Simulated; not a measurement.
Zn2SeS:

```
Se Zn S
1.0
     3.90929    0.00000    0.00000
     0.00000    3.90929    0.00000
     0.00000    0.00000    5.52212
Se Zn S
1 2 1
Direct
  0.00000 0.00000 0.50000
  0.00000 0.50000 0.23694
  0.50000 0.00000 0.76306
  0.50000 0.50000 0.00000
```

The cell comes from a database or a generator and needn't be the stable form of this composition.

* Program: an electronic-structure code
* Task: relaxation of cell and atoms
* Functional: HSE06
* Potentials or basis: built-in PAW
* Cutoff: 420 eV (not typed: the program's choice for these potentials)
* k mesh: 4 × 4 × 4
* Occupations: fermi-dirac, width 0.05 eV
* Spin: no spin polarisation

At the start: volume 21.10 Å³/atom.

Task: Where does the relaxation end?

Result: It ends after 4 steps and the volume is 21.54 Å³/atom (+2.1 %); space group P-4m2 (No. 115, to 0.05 Å).

The path:
```
step  energy change (eV)  largest force (eV/Å)  volume (Å³)
   1              0.0000                0.0190        84.39
   2             -0.0069                0.0321        85.63
   3             -0.0075                0.0008        86.16
   4             -0.0087                0.0007        86.16
```

Final structure:
```cif
data_structure
_symmetry_space_group_name_H-M 'P 1'
_symmetry_Int_Tables_number 1
_cell_length_a 3.9449
_cell_length_b 3.9449
_cell_length_c 5.5365
_cell_angle_alpha 90.000
_cell_angle_beta 90.000
_cell_angle_gamma 90.000
_cell_volume 86.16
loop_
_atom_site_label
_atom_site_type_symbol
_atom_site_fract_x
_atom_site_fract_y
_atom_site_fract_z
_atom_site_occupancy
Se1 Se 0.00000 0.00000 0.50000 1
Zn1 Zn 0.00000 0.50000 0.23737 1
Zn2 Zn 0.50000 0.00000 0.76263 1
S1 S 0.50000 0.50000 0.00000 1
```

Caveat: the plane-wave basis is chosen anew once the cell has moved, so the energies of steps on either side of that aren't comparable; the PAW data sets come from PBE, with cores solved anew for the run's functional, which leaves a small shift of forces and pressure.

The HSE06 cell relaxation behind this (4 atoms in its input) took 78 s on one NVIDIA H100 GPU, with 2 threads of AMD EPYC 7R13 (Zen 3). The host was shared, and the program was a development build.
